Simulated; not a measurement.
## Ge2Pt: a vibration from a frozen displacement

All numbers below come from DFT PBE, scalar-relativistic, plane waves, PAW. Settings: plane waves to 420 eV, k-mesh 8×8×16 (Γ-centred), Gaussian smearing 0.15 eV. Spin–orbit coupling is left out, which matters for the heavy elements here. No spin polarisation. Energies are free energies at this smearing, counted from the undisturbed cell; pressure is positive in compression.

The undisturbed cell (relaxed at this level; it needn't be the usual structure):

```
Ge Pt
1.0
     5.82482    0.00000    0.00000
     0.00000    6.27297    0.00000
     0.00000    0.00000    2.99810
Ge Pt
4 2
Direct
  0.16929 0.62766 0.00000
  0.83071 0.37234 0.00000
  0.33071 0.12766 0.50000
  0.66929 0.87234 0.50000
  0.00000 0.00000 0.00000
  0.50000 0.50000 0.50000
```

Every Ge atom is moved by x along the Cartesian unit vector (-0.389, 0.921, 0.000); the cell and all other atoms stay fixed. The cell's volume is 109.55 Å³; the moved atoms weigh 290.520 u together and the others 390.168 u. Some rows repeat others by symmetry and weren't run.

| x (Å) | ΔE (meV/cell) | total force on the moved atoms along the move (eV/Å) | pressure (GPa) |
| --- | --- | --- | --- |
| -0.2000 | 402.81 | 4.1665 | 2.3995 |
| -0.1750 | 305.93 | 3.5882 | 1.8398 |
| -0.1500 | 223.20 | 3.0335 | 1.3580 |
| -0.1250 | 154.09 | 2.4984 | 0.9527 |
| -0.1000 | 98.14 | 1.9798 | 0.6228 |
| -0.0750 | 55.00 | 1.4737 | 0.3672 |
| -0.0500 | 24.38 | 0.9772 | 0.1851 |
| 0.0000 | 0.00 | 0.0000 | 0.0398 |
| 0.0500 | 24.38 | -0.9772 | 0.1851 |
| 0.0750 | 55.00 | -1.4737 | 0.3672 |
| 0.1000 | 98.14 | -1.9798 | 0.6228 |
| 0.1250 | 154.09 | -2.4984 | 0.9527 |
| 0.1500 | 223.20 | -3.0335 | 1.3580 |
| 0.1750 | 305.93 | -3.5882 | 1.8398 |
| 0.2000 | 402.81 | -4.1665 | 2.3995 |

Problem. What frequency belongs to this motion?

Solution. The force constant is k = −dF/dx = 19.543 eV/Å², from the parabola through x = -0.0500, 0 and 0.0500. In every cell the moved atoms swing against the rest, so the mass is μ = m₁m₂/(m₁ + m₂) = 166.525 u, and ν̃ = 521.5 cm⁻¹ × √(|k|/μ) = 179 cm⁻¹. The pattern needn't be a normal mode: ν̃² is then a weighted mean of the squared nonzero frequencies at the zone centre of this cell, so it lies between the lowest and the highest of them.

Problem. How far does the harmonic law reach?

Solution. At x = -0.200 Å, kx²/2 = 390.86 meV against the computed 402.81 meV (+3.1 %): the well is still close to harmonic there.

Problem. The pressure changes with x². What does that say about the frequency under compression?

Solution. With E = k(V)x²/2, k ∝ V^(−2γ) and x scaling with the cell as V^(1/3), P − P0 = −∂E/∂V = (2γ − 2/3) ΔE/V. At x = 0.0750 Å, V(P − P0) = 109.55 × 0.32733 / 160.2 eV = 223.81 meV and ΔE = 55.00 meV, so γ = 1/3 + V(P − P0)/(2ΔE) = 2.37. This is the Grüneisen parameter of the motion under uniform scaling of the cell: shrinking the cell evenly by 1 % in volume raises the frequency by about 2.37 %.

In a metal these slopes depend on the k mesh and the smearing.

Cost: 8 runs of about 5.8 core-minutes in all, on AMD EPYC 9R45 (Zen 5) (shared hosts).